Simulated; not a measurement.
# ZrTiN2 (R-3m): reference runs

How does ZrTiN2 come out in PBEsol? The cell is run as given and disturbed.

Everything below comes from runs of the program. Logs are shortened: lines on timing, memory, paths and dates and some standing lists are left out, and cuts for length are marked.

## (1) The crystal as given

It takes space group R-3m (No. 166, trigonal). Conventional cell: a = 3.148 Å, b = 3.148 Å, c = 15.354 Å, α = 90.00°, β = 90.00°, γ = 120.00°. Zr (site symmetry -3m) has 6 N at 2.28 Å as nearest neighbours. Ti (site symmetry -3m) has 6 N at 2.17 Å as nearest neighbours. Around N (site symmetry 3m) lie 3 Ti at 2.17 Å and 3 Zr at 2.28 Å.

The cell comes from a database or a generator and needn't be the stable form of this composition.

## (2) Single point, PBEsol

The input, input.yaml:

```yaml
crystal:
  lattice:
    - [1.5739121241, 0.9086985885, 5.1181518042]
    - [-1.5739121241, 0.9086985885, 5.1181518042]
    - [0.0, -1.8173971771, 5.1181518042]
  atoms:
    - { symbol: Zr, position: [0.5, 0.5, 0.5] }
    - { symbol: Ti, position: [0.0, 0.0, 0.0] }
    - { symbol: "N", position: [0.256326, 0.256326, 0.256326] }
    - { symbol: "N", position: [0.743674, 0.743674, 0.743674] }
hamiltonian:
  xc: pbesol
  pseudopotentials: { kind: paw }
kpoints:
  mp_grid: { grid: [10, 10, 10] }
scf:
  occupations: { method: fermi_dirac, width: 0.05 }
output:
  forces: true
  stress: true
  eigenvalues: true
```

Potentials or basis: built-in PAW.

The run is started by

```bash
dft run input.yaml --threads 2 --pin off --max-ram 5632MiB --backend cpu --events-out ev --progress --plain --runs-dir out
```

The log of the run:

```text
Warning: RAYON_NUM_THREADS=2 ignored (pool sized by the plan → 2); use --threads N
basis.fft_grid_basis auto: the FFT boxes are laid along the combinations [[1, 0, -1], [0, 1, -1], [0, 0, 1]] of the cell's own vectors, 3.148, 3.148 and 5.431 Å long. The dense box has 24×24×40 points. Along the cell's own vectors, as sized, it would have 40×40×40, 2.78 times as many. Of the 12 symmetry operations that the crystal satisfies within crystal.symmetry.tolerance (time reversal apart; of a slab, those that keep its plane) the dense box along the cell's own vectors carries 12, and the one as laid loses 8 of those. basis.fft_grid_basis: typed keeps the cell's own vectors: state it where this run's energies or levels are differenced outside the engine with another run's, or held beside a run that keeps those vectors.
Engine: dft, aarch64-unknown-linux-gnu
Pseudopotentials: kind: paw
Pseudopotential: Zr, paw, valence charge 12, recommended cutoff 420 eV (normal), Zr.paw
Pseudopotential: Ti, paw, valence charge 12, recommended cutoff 420 eV (normal), Ti.paw
Pseudopotential: N, paw, valence charge 5, recommended cutoff 420 eV (normal), N.paw
Functional definition: PBEsol
  exchange = pbesol_x
  correlation = pbesol_c
Crystal: 4 atoms, lattice volume = 43.920 Å³
Basis set: ecut = 420 eV, 845 PW (Γ), FFT grids on a1−a3, a2−a3, a3, exchange–correlation on 48×48×80 points (8 copies of the dense FFT grid, shifted against one another)
Bands: 21, of which v1, the nominal top of the filled ones, is band 17 counted from 1 (16 counted from 0)
Symmetry: 12 space group operations
Space group: R-3m (ITA 166), of the structure as read, at distance tolerance 3.5e-5 Å
k-points: 116 of 1000
Non-local potential: Zr, projectors of the file, l = 0: 3, l = 1: 2, l = 2: 2, l = 3: 2
Non-local potential: Ti, projectors of the file, l = 0: 3, l = 1: 2, l = 2: 3, l = 3: 1
Non-local potential: N, projectors of the file, l = 0: 2, l = 1: 2, l = 2: 1
PAW form: soft (Blöchl's): semilocal exchange-correlation on the pseudo side does not see the compensation charge
PAW frozen core: Zr, regenerated for the run's functional, and the local potential with it (the file was generated under x = pbe(κ = 0.804, μ = 0.2195149727645171), c = pbe(β = 0.06672455060314922))
PAW frozen core: Ti, regenerated for the run's functional, and the local potential with it (the file was generated under x = pbe(κ = 0.804, μ = 0.2195149727645171), c = pbe(β = 0.06672455060314922))
PAW frozen core: N, regenerated for the run's functional, and the local potential with it (the file was generated under x = pbe(κ = 0.804, μ = 0.2195149727645171), c = pbe(β = 0.06672455060314922))
PAW one-centre angular grid: Zr, 590 points (default); XC on 64 Gauss nodes
PAW one-centre angular grid: Ti, 590 points (default); XC on 64 Gauss nodes
PAW one-centre angular grid: N, 110 points (default); XC on 64 Gauss nodes
Initial density: superposition of atomic densities (neutral atoms: chi_scale 0, normalization atom), corrected by the library's trained network
Initial wavefunctions: pseudopotential atomic-orbital guess
Functional: x = pbesol(κ = 0.804, μ = 0.12345679012345678), c = pbesol(β = 0.046)
SCF iter   1: F=—  HF=-7366.967515 eV  |F-HF|=—  |Δ(HF+E_count)|=         —  Δρ=1.36e-2  dr2=1.02e-1  ethr=1.77e-3  ⟨swp⟩=4.6  Hψ=10406  notcnv=0
preconditioner: auto → Kerker (q_TF=auto, 2.614 Å⁻¹)  [metal: Δε(μ)=0.037 eV  Ē_g=8.311 eV  σ=0.050 eV  W_gap=0.18  n_scr=16 (ndim 8)  ℏωp=23.8 eV  f_vac=0.000  D(μ)=1.26/eV (n_scr^D=2)]
SCF iter   2: F=—  HF=-7366.948227 eV  |F-HF|=—  |Δ(HF+E_count)|=   1.93e-2  Δρ=4.44e-3  dr2=1.36e-2  ethr=2.99e-4  ⟨swp⟩=2.0  Hψ=3764  notcnv=0
SCF iter   3: F=—  HF=-7366.945923 eV  |F-HF|=—  |Δ(HF+E_count)|=   2.30e-3  Δρ=1.01e-3  dr2=5.84e-4  ethr=4.00e-5  ⟨swp⟩=2.0  Hψ=3527  notcnv=0
SCF iter   4: F=—  HF=-7366.945864 eV  |F-HF|=—  |Δ(HF+E_count)|=   5.93e-5  Δρ=1.17e-4  dr2=5.71e-6  ethr=1.72e-6  ⟨swp⟩=2.2  Hψ=3077  notcnv=0
SCF iter   5: F=—  HF=-7366.945866 eV  |F-HF|=—  |Δ(HF+E_count)|=   2.22e-6  Δρ=3.43e-5  dr2=7.27e-7  ethr=1.68e-8  ⟨swp⟩=2.4  Hψ=3901  notcnv=0
SCF iter   6: F=-7366.945866 eV  HF=-7366.945866 eV  |F-HF|=6.86e-8  |Δ(HF+E_count)|=   1.60e-7  Δρ=9.70e-6  dr2=8.94e-8  ethr=2.94e-10  ⟨swp⟩=5.3  Hψ=10187  notcnv=0
SCF 1 converged in 6 iterations: F = -7366.945866 eV  dr2 = 8.94e-8
SCF converged after 6 iterations
Free energy (F): -7366.945866 eV
Harris-Foulkes:  -7366.945866 eV  (|F-HF|=6.86e-8)
Internal energy: -7366.934308 eV  (E = F + TS)
E sigma→0 (E₀):  -7366.940087 eV
Entropy (-TS):   -0.011558 eV (-2.889 meV/atom)
Fermi energy:    16.899240 eV
--- Per-component energies (eV) ---
  E_band       = -129.829610
  E_kinetic    = 869.679728
  E_local      = -1456.763530  (includes V_loc(G=0)·N_el)
  E_nonlocal   = 177.390540
  E_hartree    = 518.060961
  E_xc         = -380.062144
  E_vxc        = -469.076872  (∫ρ·V_xc dr)
  E_paw        = -4165.333592  (= ΣΔE_a)
  E_vpaw       = -287.185679  (= ΣTr[D̂ρ^β])
  E_aug_tail   = 0.000292  (compensation charges beyond the density's cutoff)
  E_ewald      = -2930.267866
  E_core_change = 0.361302  (= ΣΔE_core)
  E_smearing   = -0.011558  (= −TS)
  E_closure    = 0.000000  (closes the sum)
  Σ components = -7366.945866   (vs F -7366.945866, Δ=0.00e0)
--- Forces (eV/Å), atoms counted from 1 ---
  atom   1  Zr    -0.00000000     0.00000000     0.00000000
  atom   2  Ti     0.00000000     0.00000000     0.00000000
  atom   3  N      0.00000000     0.00000000    -0.20162411
  atom   4  N     -0.00000000    -0.00000000     0.20162411
  max |Σ_I F_I| component: 5.55e-17 eV/Å
--- Stress (GPa, compression-positive) ---
      -10.568307       0.000000      -0.000000
        0.000000     -10.568307      -0.000000
       -0.000000      -0.000000      -9.928607
  P = ⅓ Tr σ = -10.3551 GPa (-103.551 kbar)
--- Band table (eV; the first three rows and the last of 116) ---
  k-point 0: bands = ["-40.6967", "-32.3988", "-17.1214", "-16.9366", "-16.9366", "-10.7291", "-10.0642", "-10.0642", "0.4522", "2.8519", "9.2237", "11.4542", "11.4542", "14.6354", "14.6354", "14.7136", "16.3939", "16.3939", "16.4193", "17.8721", "17.8721"]
  k-point 1: bands = ["-40.6932", "-32.3863", "-17.1135", "-16.9670", "-16.9431", "-10.7071", "-10.1782", "-10.0869", "0.6271", "2.7284", "9.4684", "11.5425", "11.5549", "13.6389", "14.2443", "14.2452", "16.3261", "16.8426", "16.8834", "18.1012", "18.4642"]
  k-point 2: bands = ["-40.6841", "-32.3535", "-17.0932", "-17.0457", "-16.9602", "-10.6490", "-10.4641", "-10.1458", "1.0692", "2.4608", "10.0360", "11.7396", "11.7628", "12.1332", "13.4519", "13.6117", "16.1639", "17.5933", "17.7303", "18.2189", "18.6678"]
  k-point 115: bands = ["-40.6966", "-32.3998", "-17.1044", "-16.9365", "-16.9365", "-10.7835", "-10.0649", "-10.0649", "1.5199", "1.5836", "11.4163", "11.5466", "12.4367", "12.4367", "12.7071", "12.7071", "17.2414", "17.2414", "17.4212", "17.6651", "18.2239"]
```

It took 2.5 s on 2 threads of Arm Neoverse V2, shared host; peak memory 0.4 GiB.

What came out:

```
Free energy            : -7366.9459 eV
Pressure               : -10.4 GPa
Largest force          : 0.202 eV/Å
Band gap on the k mesh : none (metal or under the smearing width)
```

Forces on the atoms (eV/Å):
```
Zr   0.000  0.000  0.000
Ti   0.000  0.000  0.000
N    0.000  0.000 -0.202
N    0.000  0.000  0.202
```

Levels at points of the mesh, in eV from the Fermi level:
| k point | band 15 | band 16 | band 17 | band 18 | band 19 | band 20 |
| --- | --- | --- | --- | --- | --- | --- |
| (0.00, 0.00, 0.00) | -2.26 | -2.19 | -0.51 | -0.51 | -0.48 | 0.97 |
| (0.00, 0.00, -0.50) | -4.47 | -4.31 | -0.44 | -0.35 | 1.62 | 1.82 |
| (0.00, -0.50, -0.50) | -3.22 | -3.16 | -3.05 | 1.52 | 1.74 | 2.33 |
| (-0.50, -0.50, -0.50) | -4.19 | -4.19 | 0.34 | 0.34 | 0.52 | 0.77 |

Caveat: the pressure holds a Pulay correction of +0.4 GPa for the finite cutoff; the PAW data sets come from PBE, with cores solved anew for the run's functional, which leaves a small shift of forces and pressure.

## (3) Single point, PBEsol (atoms moved at random, drawn with an rms of 0.05 Å)

The input, input.yaml:

```yaml
crystal:
  lattice:
    - [1.5739121241, 0.9086985885, 5.1181518042]
    - [-1.5739121241, 0.9086985885, 5.1181518042]
    - [0.0, -1.8173971771, 5.1181518042]
  atoms:
    - { symbol: Zr, position: [0.492882, 0.518113, 0.49987] }
    - { symbol: Ti, position: [-0.00553, 0.004875, -0.001089] }
    - { symbol: "N", position: [0.264498, 0.259695, 0.246195] }
    - { symbol: "N", position: [0.759055, 0.751901, 0.73008] }
hamiltonian:
  xc: pbesol
  pseudopotentials: { kind: paw }
kpoints:
  mp_grid: { grid: [10, 10, 10] }
scf:
  occupations: { method: fermi_dirac, width: 0.05 }
output:
  forces: true
  stress: true
  eigenvalues: true
```

Potentials or basis: built-in PAW.

The run is started by

```bash
dft run input.yaml --threads 2 --pin off --max-ram 5632MiB --backend cpu --events-out ev --progress --plain --runs-dir out
```

Wall time 18 s (2 threads of Arm Neoverse V2, shared host); peak memory 0.72 GiB.

The run converged. Its results:

| Item | Value |
| --- | --- |
| Free energy | -7366.9126 eV |
| Pressure | -9.4 GPa |
| Largest force | 0.729 eV/Å |
| Band gap on the k mesh | none (metal or under the smearing width) |

Forces in eV/Å, atoms in the order of the input:
```
Zr   0.512  0.296 -0.427
Ti   0.226  0.260  0.326
N   -0.391 -0.203  0.164
N   -0.347 -0.353 -0.063
```

Stress tensor (GPa, compression positive):
```
-9.09  0.04  0.03
 0.04 -9.61  0.22
 0.03  0.22 -9.49
```

Levels at points of the mesh, in eV from the Fermi level:
```
              k point  band 14  band 15  band 16  band 17  band 18  band 19  band 20  band 21
   (0.00, 0.00, 0.00)    -2.33    -2.31    -2.27    -0.49    -0.46    -0.42     0.98     1.01
  (0.00, 0.00, -0.50)    -4.77    -4.46    -4.16    -0.66    -0.12     1.63     1.83     3.50
  (0.00, -0.50, 0.00)    -4.75    -4.45    -4.18    -0.61    -0.20     1.63     1.83     3.52
 (0.00, -0.50, -0.50)    -5.02    -3.35    -3.14    -2.93     1.54     1.75     2.28     2.37
  (-0.50, 0.00, 0.00)    -4.75    -4.47    -4.19    -0.63    -0.14     1.63     1.82     3.49
 (-0.50, 0.00, -0.50)    -5.04    -3.51    -3.08    -2.83     1.54     1.76     2.28     2.34
 (-0.50, -0.50, 0.00)    -5.04    -3.46    -3.10    -2.86     1.55     1.75     2.28     2.36
(-0.50, -0.50, -0.50)    -4.56    -4.09    -4.06     0.30     0.33     0.42     0.87     1.33
```

Caveat: the pressure holds a Pulay correction of +0.4 GPa for the finite cutoff; the PAW data sets come from PBE, with cores solved anew for the run's functional, which leaves a small shift of forces and pressure.
